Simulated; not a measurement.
# Zn2SnO4: the band gap up the ladder of functionals

The task here is to estimate one member of a computed series from the others.

The runs shown are made with an electronic-structure code. PAW datasets, plane waves. Spin-unpolarised throughout; all numbers are computed.

### Starting point

The cell was relaxed beforehand with r2SCAN.

It is orthorhombic, Imma (No. 74); a = 5.994 Å, b = 6.235 Å, c = 8.676 Å in the conventional setting, 11.58 Å³ an atom. Around Zn lie 4 O at 1.98–2.02 Å; around Zn lie 6 O at 2.09–2.16 Å; around Sn lie 6 O at 2.04–2.09 Å; around O lie 3 Zn at 1.98–2.09 Å and 1 Sn at 2.04 Å; around O lie 2 Zn at 2.02–2.16 Å and 2 Sn at 2.09 Å.

As a file:

```
CELL_PARAMETERS angstrom
-2.99725 3.11756 4.33799
2.99725 -3.11756 4.33799
2.99725 3.11756 -4.33799
ATOMIC_POSITIONS crystal
Zn 0.39112 0.14112 0.25000
Zn 0.60888 0.85888 0.75000
Zn 0.00000 0.50000 0.00000
Zn 0.00000 0.00000 0.50000
Sn 0.50000 0.50000 0.00000
Sn 0.00000 0.50000 0.50000
O 0.75151 0.73472 0.01679
O 0.21794 0.73472 0.48321
O 0.75084 0.26751 0.01666
O 0.75084 0.73418 0.48334
O 0.24916 0.26582 0.51666
O 0.24916 0.73249 0.98334
O 0.78206 0.26528 0.51679
O 0.24849 0.26528 0.98321
```

The first run:

The input, input.yaml:

```yaml
crystal:
  lattice:
    - [-2.9972485473, 3.1175638064, 4.3379927305]
    - [2.9972485473, -3.1175638064, 4.3379927305]
    - [2.9972485473, 3.1175638064, -4.3379927305]
  atoms:
    - { symbol: Zn, position: [0.3911173222, 0.1411173222, 0.25] }
    - { symbol: Zn, position: [0.6088826778, 0.8588826778, 0.75] }
    - { symbol: Zn, position: [0.0, 0.5, 0.0] }
    - { symbol: Zn, position: [0.0, 0.0, 0.5] }
    - { symbol: Sn, position: [0.5, 0.5, 0.0] }
    - { symbol: Sn, position: [0.0, 0.5, 0.5] }
    - { symbol: O, position: [0.7515117336, 0.7347248133, 0.0167869203] }
    - { symbol: O, position: [0.217937893, 0.7347248133, 0.4832130797] }
    - { symbol: O, position: [0.750844175, 0.2675071347, 0.0166629597] }
    - { symbol: O, position: [0.750844175, 0.7341812153, 0.4833370403] }
    - { symbol: O, position: [0.249155825, 0.2658187847, 0.5166629597] }
    - { symbol: O, position: [0.249155825, 0.7324928653, 0.9833370403] }
    - { symbol: O, position: [0.782062107, 0.2652751867, 0.5167869203] }
    - { symbol: O, position: [0.2484882664, 0.2652751867, 0.9832130797] }
kpoints:
  mp_grid: { grid: [6, 6, 6] }
  band_path:
    path:
      - [[0.0, 0.0, 0.0], [0.5, 0.5, -0.5], [0.3693460049064, 0.6306539950936, -0.3693460049064]]
      - [[-0.3693460049064, 0.3693460049064, 0.3693460049064], [0.0, 0.0, 0.0], [0.3791198671601, -0.3791198671601, 0.3791198671601]]
      - [[0.6208801328399, 0.3791198671601, -0.3791198671601], [0.5, 0.5, -0.5]]
      - [[0.0, 0.0, 0.0], [-1.643363384518e-17, 0.5, 1.643363384518e-17], [0.25, 0.25, 0.25], [0.5, -1.643363384518e-17, 1.643363384518e-17], [0.0, 0.0, 0.0], [-8.009266499925e-18, 8.009266499925e-18, 0.5], [0.25, 0.25, 0.25]]
    npoints: 10
hamiltonian:
  xc: pbe
scf:
  occupations: { method: fermi_dirac, width: 0.02 }
  n_extra_bands: 7
output:
  forces: true
  stress: true
  eigenvalues: true
```

Steps of the session up to this table: Band structure with PBE; r2SCAN at the same geometry; HSE06 at the same geometry; PBE+SOC; PBE0.

One table of the session follows, with a row left open; its other results are not shown here.

| level | gap (eV) |
| --- | --- |
| PBE | 1.05 |
| r2SCAN | 1.59 |
| HSE06 | ? |
| PBE+SOC | 1.05 |
| PBE0 | 3.52 |

Estimate the missing values for HSE06.

**Answer.** gap (eV): 2.82. In the column «gap (eV)» it lies between r2SCAN (1.59) and PBE0 (3.52).

Meshes: PBE 6×6×6, r2SCAN 6×6×6, HSE06 4×4×4, PBE+SOC 6×6×6, PBE0 4×4×4

In words: The gap runs from 1.05 eV (PBE) to 3.52 eV (PBE0). Against HSE06, PBE is short by 1.77 eV, at 37 % of it, and r2SCAN 56 %. PBE0 lies 0.71 eV above HSE06, which differs from it by screening the long-range exchange.

To keep in mind: Warnings in the runs' records: stress exchange threshold loose, stress scf threshold loose.

Timing: 5 timed runs behind this (inputs of 14 atoms) took 15 s to 3.4 min of wall time each (median 28 s), on one NVIDIA H100 GPU, with 2 threads of AMD EPYC 7R13 (Zen 3). For example: r2SCAN single point, 15 s; PBE band structure, 15 s; PBE0 single point, 3.1 min; HSE06 single point, 3.4 min. This isn't a like-for-like benchmark. The hosts were shared, and the program was a development build.
